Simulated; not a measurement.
## CsLiZnS₂: what symmetry allows forces and stress to be

```
Cs Li Zn S
1.0
    -2.04096    2.03720    7.02301
     2.04096   -2.03720    7.02301
     2.04096    2.03720   -7.02301
Cs Li Zn S
1 1 1 2
Direct
  0.99884 0.99884 0.00000
  0.24491 0.74491 0.50000
  0.75718 0.25718 0.50000
  0.65985 0.65985 0.00000
  0.33923 0.33923 0.00000
```

These are results of DFT PBE, scalar-relativistic, plane waves, PAW, not measurements.

Cutoff 420 eV; k points 10×10×10 on the computed 5-atom cell (Γ-centred); Gaussian smearing, width 0.02 eV; no spin polarisation.

This distorted cell has space group Imm2, with 4 operations.

Task: Without a calculation: in which directions can each atom feel a force?

Result: A force must be left unchanged by every operation that keeps its atom in place, so it lies in the space that those operations leave fixed. Atoms that the group maps onto each other feel forces of one size.
```
atom site symmetry operations at the site equivalent to atom allowed force (Cartesian)
 Cs1            mm2                       4                   1   along (0.00, 0.00, 1.00)
 Li2            mm2                       4                   2   along (0.00, 0.00, 1.00)
 Zn3            mm2                       4                   3   along (0.00, 0.00, 1.00)
  S4            mm2                       4                   4   along (0.00, 0.00, 1.00)
  S5            mm2                       4                   5   along (0.00, 0.00, 1.00)
```

That leaves 5 independent force components of 15, tied by 1 condition that the forces sum to zero, so 4 remain. A relaxation in this cell that keeps the symmetry moves the atoms in these directions alone.

Task: And the stress tensor?

Result: It must be invariant under the point group, which leaves 3 independent components: yz, xz, xy vanish.

Task: Do the computed values obey this?

Result: Yes. Forces (eV/Å):
```
Cs1  0.000  0.000  0.103
Li2  0.000  0.000  0.071
Zn3  0.000  0.000 -0.649
S4   0.000  0.000 -0.070
S5   0.000  0.000  0.544
```

Stress (GPa, compression positive, xx yy zz yz xz xy): 0.27 1.66 1.32 0.00 0.00 0.00. The program imposes the same operations on density, forces and stress, so this confirms the analysis and is no independent test of the calculation.

Cost: the PBE single point behind this (5 atoms in its input) took 36 s of wall time on one thread (processor not recorded). The program was a development build.
